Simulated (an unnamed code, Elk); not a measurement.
# Bands of NbRu

```
Nb Ru
1.0
     3.18400    0.00000    0.00000
     0.00000    3.18400    0.00000
     0.00000    0.00000    3.18400
Nb Ru
1 1
Direct
  0.00000 0.00000 0.00000
  0.50000 0.50000 0.50000
```

Atoms are numbered in the order listed.

The cell is COD entry 1523398, as deposited and not checked against the literature; nothing was relaxed.

Spin polarisation is left out, and whether a magnetic state lies lower isn't shown here.

Method: DFT, PBE, all-electron APW+lo, Dirac cores, scalar-relativistic bands with second-variational spin-orbit coupling in Elk 11.2.3 with local patches.

Settings: a Γ-centred 9×9×9 k mesh, Fermi–Dirac smearing of 0.0544 eV, R·Kmax = 8 on the mean sphere radius, lmax = 10, no spin polarisation; the unnamed code's LAPW agrees with Elk's plain run of this crystal in finding no gap (where the two part, Elk's levels and gaps are left out); second-variational spin–orbit splittings of p shells run somewhat low.

Points in fractions of the reciprocal vectors of this cell: Γ (0, 0, 0), X (0, 0.5, 0), M (0.5, 0.5, 0), R (0.5, 0.5, 0.5). The path joins them by straight lines in the order Γ–X–M–Γ–R–X–R–M; legs that retrace an earlier one aren't tabulated. Energies are in eV from the Fermi level.

Task: Metal or insulator at this level of theory?

Result: No gap opens: metallic or semimetallic.

Task: Tabulate bands 27 to 33, counted from the lowest band of the run, along the path.

Result: 
```json
{"k (1/Å)": "0.00", "point": "Γ", "band 27": "-2.16", "band 28": "-2.16", "band 29": "0.81", "band 30": "0.81", "band 31": "0.81", "band 32": "0.81", "band 33": "3.28"}
{"k (1/Å)": "0.33", "point": "", "band 27": "-2.05", "band 28": "-2.05", "band 29": "0.21", "band 30": "0.21", "band 31": "1.03", "band 32": "1.03", "band 33": "2.04"}
{"k (1/Å)": "0.66", "point": "", "band 27": "-1.61", "band 28": "-1.61", "band 29": "-1.19", "band 30": "-1.19", "band 31": "0.40", "band 32": "0.40", "band 33": "0.55"}
{"k (1/Å)": "0.99", "point": "X", "band 27": "-2.12", "band 28": "-2.12", "band 29": "-1.26", "band 30": "-1.26", "band 31": "-0.31", "band 32": "-0.31", "band 33": "-0.18"}
{"k (1/Å)": "1.23", "point": "", "band 27": "-2.14", "band 28": "-2.14", "band 29": "-1.21", "band 30": "-1.21", "band 31": "-0.22", "band 32": "-0.22", "band 33": "0.78"}
{"k (1/Å)": "1.48", "point": "", "band 27": "-1.59", "band 28": "-1.59", "band 29": "-0.16", "band 30": "-0.16", "band 31": "-0.03", "band 32": "-0.03", "band 33": "1.78"}
{"k (1/Å)": "1.73", "point": "", "band 27": "-0.04", "band 28": "-0.04", "band 29": "-0.03", "band 30": "-0.03", "band 31": "0.92", "band 32": "0.92", "band 33": "1.66"}
{"k (1/Å)": "1.97", "point": "M", "band 27": "0.08", "band 28": "0.08", "band 29": "1.03", "band 30": "1.03", "band 31": "1.03", "band 32": "1.03", "band 33": "1.31"}
{"k (1/Å)": "2.32", "point": "", "band 27": "-1.03", "band 28": "-1.03", "band 29": "0.33", "band 30": "0.33", "band 31": "0.77", "band 32": "0.77", "band 33": "1.20"}
{"k (1/Å)": "2.67", "point": "", "band 27": "-1.94", "band 28": "-1.94", "band 29": "-0.02", "band 30": "-0.02", "band 31": "0.34", "band 32": "0.34", "band 33": "0.90"}
{"k (1/Å)": "3.02", "point": "", "band 27": "-1.85", "band 28": "-1.85", "band 29": "0.46", "band 30": "0.46", "band 31": "0.84", "band 32": "0.84", "band 33": "1.71"}
{"k (1/Å)": "3.37", "point": "Γ", "band 27": "-2.16", "band 28": "-2.16", "band 29": "0.81", "band 30": "0.81", "band 31": "0.81", "band 32": "0.81", "band 33": "3.28"}
{"k (1/Å)": "3.71", "point": "", "band 27": "-1.81", "band 28": "-1.81", "band 29": "0.65", "band 30": "0.65", "band 31": "0.69", "band 32": "0.69", "band 33": "1.39"}
{"k (1/Å)": "4.05", "point": "", "band 27": "-2.50", "band 28": "-2.50", "band 29": "0.67", "band 30": "0.67", "band 31": "0.75", "band 32": "0.75", "band 33": "1.09"}
{"k (1/Å)": "4.39", "point": "", "band 27": "-3.16", "band 28": "-3.16", "band 29": "0.64", "band 30": "0.64", "band 31": "0.67", "band 32": "0.67", "band 33": "1.77"}
{"k (1/Å)": "4.74", "point": "", "band 27": "-2.71", "band 28": "-2.71", "band 29": "0.04", "band 30": "0.04", "band 31": "0.07", "band 32": "0.07", "band 33": "2.77"}
{"k (1/Å)": "5.08", "point": "R", "band 27": "-2.81", "band 28": "-2.81", "band 29": "-0.19", "band 30": "-0.19", "band 31": "-0.19", "band 32": "-0.19", "band 33": "3.31"}
{"k (1/Å)": "5.36", "point": "", "band 27": "-2.34", "band 28": "-2.34", "band 29": "-0.12", "band 30": "-0.12", "band 31": "0.02", "band 32": "0.02", "band 33": "2.78"}
{"k (1/Å)": "5.64", "point": "", "band 27": "-1.93", "band 28": "-1.93", "band 29": "0.09", "band 30": "0.09", "band 31": "0.29", "band 32": "0.29", "band 33": "1.59"}
{"k (1/Å)": "5.91", "point": "", "band 27": "-2.00", "band 28": "-2.00", "band 29": "0.16", "band 30": "0.16", "band 31": "0.23", "band 32": "0.23", "band 33": "0.36"}
{"k (1/Å)": "6.19", "point": "", "band 27": "-2.16", "band 28": "-2.16", "band 29": "-1.15", "band 30": "-1.15", "band 31": "-0.07", "band 32": "-0.07", "band 33": "0.39"}
{"k (1/Å)": "6.47", "point": "X", "band 27": "-2.12", "band 28": "-2.12", "band 29": "-1.26", "band 30": "-1.26", "band 31": "-0.31", "band 32": "-0.31", "band 33": "-0.18"}
{"k (1/Å)": "7.87", "point": "R", "band 27": "-2.81", "band 28": "-2.81", "band 29": "-0.19", "band 30": "-0.19", "band 31": "-0.19", "band 32": "-0.19", "band 33": "3.31"}
{"k (1/Å)": "8.20", "point": "", "band 27": "-1.92", "band 28": "-1.92", "band 29": "-0.21", "band 30": "-0.21", "band 31": "0.05", "band 32": "0.05", "band 33": "2.54"}
{"k (1/Å)": "8.53", "point": "", "band 27": "-0.31", "band 28": "-0.31", "band 29": "-0.23", "band 30": "-0.23", "band 31": "0.12", "band 32": "0.12", "band 33": "1.62"}
{"k (1/Å)": "8.86", "point": "M", "band 27": "0.08", "band 28": "0.08", "band 29": "1.03", "band 30": "1.03", "band 31": "1.03", "band 32": "1.03", "band 33": "1.31"}
```

Wall times with 2 atoms in the input: unnamed code, 25 s on one thread (processor not recorded). Each time covers all that its run computed. Some hosts were shared, so the times are rough. The unnamed code was a development build.
